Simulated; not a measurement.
## LuTe across functionals

```xyz
2
Lattice="0.0000 2.9805 2.9805 2.9805 0.0000 2.9805 2.9805 2.9805 0.0000" Properties=species:S:1:pos:R:3 pbc="T T T"
Lu    0.0000    0.0000    0.0000
Te    2.9805    2.9805    2.9805
```

Atoms are numbered in the order listed.

The cell is COD entry 1538178, as deposited and not checked against the literature; nothing was relaxed.

Spin–orbit coupling is left out, though it moves levels of the heavy atoms by tenths of an eV or more.

One fixed cell is solved with several functionals by all-electron LAPW, scalar-relativistically. A positive pressure means that the functional wants a larger cell.

Sampling and basis: a Γ-centred 12×12×12 k mesh, Fermi–Dirac smearing of 0.03 eV, basis error target 1 meV/atom, no spin polarisation.

```json
{"setting": "PBE", "P (GPa)": "?", "lowest level at Γ above −25 eV, from the valence-band top or, without a gap, the Fermi level (eV)": "-13.92"}
{"setting": "LDA", "P (GPa)": "-2.66", "lowest level at Γ above −25 eV, from the valence-band top or, without a gap, the Fermi level (eV)": "-13.92"}
{"setting": "PBEsol", "P (GPa)": "?", "lowest level at Γ above −25 eV, from the valence-band top or, without a gap, the Fermi level (eV)": "-13.90"}
{"setting": "r²SCAN", "P (GPa)": "2.21", "lowest level at Γ above −25 eV, from the valence-band top or, without a gap, the Fermi level (eV)": "-14.69"}
```

**Question.** What belongs in the row "PBEsol", column "P (GPa)"?

**Answer.** -0.39.

**Question.** Give the missing entry: row "PBE", column "P (GPa)".

**Answer.** 3.02.

Timing: 4 timed runs behind this (inputs of 2 atoms) needed 24 to 34 s of wall time each, on one thread of Intel Xeon 6975P-C (Granite Rapids), where recorded. Launch command: `dft run input.yaml --threads 1 --pin off --max-ram 2048MiB --backend cpu --events-out ev --progress --plain --runs-dir out`. Some hosts were shared, so the times are rough. The program was a development build.
